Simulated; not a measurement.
## Compressing Hf$_{2}$Si: a fit and a missing row

Hf$_{2}$Si, I4/mcm, a = 6.584 Å, c = 5.193 Å. The structure is a Materials Project entry; whether it is the stable form wasn't checked. The program: PBE, PAW, 420 eV, Γ-centred 10×10×10 mesh on 6 atoms, Gaussian smearing 0.10 eV; no spin polarisation. Shape and atoms are relaxed at each volume; pressure is positive in compression.

| V (Å³/atom) | P (GPa) |
| --- | --- |
| 17.070 | ? |
| 17.633 | 9.76 |
| 18.196 | 4.52 |
| 18.758 | 0.00 |
| 19.321 | -3.91 |
| 19.884 | -7.29 |

**Question.** Take V0 = 18.758 Å³/atom, fit the third-order Birch–Murnaghan form to the other rows, and predict the missing pressure.

**Answer.** With the Eulerian strain f = ½[(V0/V)^(2/3) − 1] and y = P/[3f(1 + 2f)^(5/2)], the form is the line y = B0 + 1.5 B0 (B0′ − 4) f. Rows (f, y): 0.02105, 139.4; 0.01024, 139.9; -0.00976, 140.3; -0.01906, 140.5. Means f = 0.0006175, y = 140.03; Σ(Δf)² = 0.001005, ΣΔfΔy = -0.02617; the slope is their ratio. y = 140.0 − 26.04 f GPa, so B0 = 140.0 GPa and B0′ = 4 + 2 × (-26.04)/(3 × 140.0) = 3.88. At V = 17.070, f = 0.03244, y = 139.16 and P = 15.85 GPa. The run gave 15.80 GPa, so the fit is 0.05 GPa too high, a small miss on the scale of the series. The form still works here, 25 % of the fitted range beyond its end.

Spin–orbit coupling is left out, which can shift energies with elements as heavy as these.

Wall time of the runs with 6 atoms in the input, where recorded: PBE cell relaxation, 2 min on 2 threads of Arm Neoverse V2; PBE fixed-volume relaxation (5 runs), 82 s to 3.6 min each on one thread (processor not recorded). The times give a sense of scale, and aren't a controlled comparison. Some hosts were shared with other jobs. The program was a development build.
